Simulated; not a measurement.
HgS:

```xyz
2
Lattice="0.0000 2.7908 2.7908 2.7908 0.0000 2.7908 2.7908 2.7908 0.0000" Properties=species:S:1:pos:R:3 pbc="T T T"
Hg    0.0000    0.0000    0.0000
S     2.7908    2.7908    2.7908
```

Measurements of this composition are mostly on another form, of space group No. 152.

```yaml
Program: an electronic-structure code
Task: relaxation of cell and atoms
Functional: BLYP
Potentials_or_basis: all-electron LAPW, scalar-relativistic
Basis_error_allowed: 0.001 eV/atom
k_mesh: 8 × 8 × 8
Occupations: fermi-dirac, width 0.05 eV
Spin: no spin polarisation
```

At the start: volume 21.74 Å³/atom.

Q: Where does the relaxation end?

A: Over 5 steps the energy falls by 23.7 meV/atom and the volume is 23.44 Å³/atom (+7.8 %); space group Fm-3m (No. 225, to 0.05 Å).

The path:
| step | energy change (eV) | largest force (eV/Å) | volume (Å³) |
| --- | --- | --- | --- |
| 1 | 0.0000 | 0.0000 | 43.47 |
| 2 | -0.0363 | 0.0000 | 48.78 |
| 3 | -0.0472 | 0.0000 | 47.19 |
| 4 | -0.0474 | 0.0000 | 46.88 |
| 5 | -0.0474 | 0.0000 | 46.88 |

Final structure:
```yaml
crystal:
  lattice:
    - [0.00000, 2.86190, 2.86190]
    - [2.86190, 0.00000, 2.86190]
    - [2.86190, 2.86190, 0.00000]
  atoms:
    - { symbol: Hg, position: [0.00000, 0.00000, 0.00000] }
    - { symbol: S, position: [0.50000, 0.50000, 0.50000] }
```

Time and hardware: the BLYP cell relaxation behind this (2 atoms in its input) took 20 s of wall time on one thread of Arm Neoverse V2, with a peak memory of 0.3 GiB. The command was `dft run input.yaml --threads 1 --pin off --max-ram 3072MiB --backend cpu --events-out ev --progress --plain --runs-dir out`. The host was shared, so the time is rough. The program was a development build.
